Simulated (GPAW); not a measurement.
Crystal: Ni3Pt.

```
Pt Ni
1.0
     3.62457    0.00000    0.00000
     0.00000    3.62457    0.00000
     0.00000    0.00000    3.62457
Pt Ni
1 3
Cartesian
  0.0000 0.0000 0.0000
  1.8123 1.8123 0.0000
  0.0000 1.8123 1.8123
  1.8123 0.0000 1.8123
```

The cell comes from a database or a generator and needn't be the stable form of this composition.

- Program: GPAW 26.7.0
- Task: relaxation of cell and atoms
- Functional: PBEsol
- Dispersion: D3(BJ)
- Potentials or basis: PAW data sets generated in the run's folder for this functional
- Cutoff: 600 eV
- Basis: pw
- k mesh: 5 × 5 × 5
- Occupations: fermi-dirac, width 0.05 eV
- Spin: collinear spin, ferromagnetic start
- Starting moments: [0.0, 1.0, 1.0, 1.0] μB

At the start: pressure -8.5 GPa; volume 11.90 Å³/atom.

Task: How do energy, volume and symmetry change on relaxing?

Result: Over 4 steps the energy falls by 11.6 meV/atom and the volume is 11.47 Å³/atom (-3.6 %); space group Pm-3m (No. 221, to 0.05 Å); moment 2.58 μB per cell.

Step by step:
| step | energy change (eV) | largest force (eV/Å) | pressure (GPa) | volume (Å³) |
| --- | --- | --- | --- | --- |
| 1 | 0.0000 | 0.0000 | -8.50 | 47.62 |
| 2 | -0.0152 | 0.0000 | -7.07 | 47.30 |
| 3 | -0.0460 | 0.0000 | 0.48 | 45.80 |
| 4 | -0.0462 | 0.0000 | -0.02 | 45.89 |

Final structure:
```
Pt Ni
1.0
     3.58019    0.00000    0.00000
     0.00000    3.58019    0.00000
     0.00000    0.00000    3.58019
Pt Ni
1 3
Cartesian
  0.0000 0.0000 0.0000
  1.7901 1.7901 0.0000
  0.0000 1.7901 1.7901
  1.7901 0.0000 1.7901
```

Caveat: each step starts from the last one's moments, so a moment once lost doesn't come back; the stock nickel data set gives pressures a few GPa off other programs; the real-space grid changes only in steps as the cell moves; pairwise dispersion overbinds metals, which lowers pressure and volume.

Cost: the PBEsol+D3(BJ) cell relaxation behind this (4 atoms in its input) took 2.1 min on one thread of AMD EPYC 7R43 (Zen 3). The host was shared with other jobs, which can slow a run.
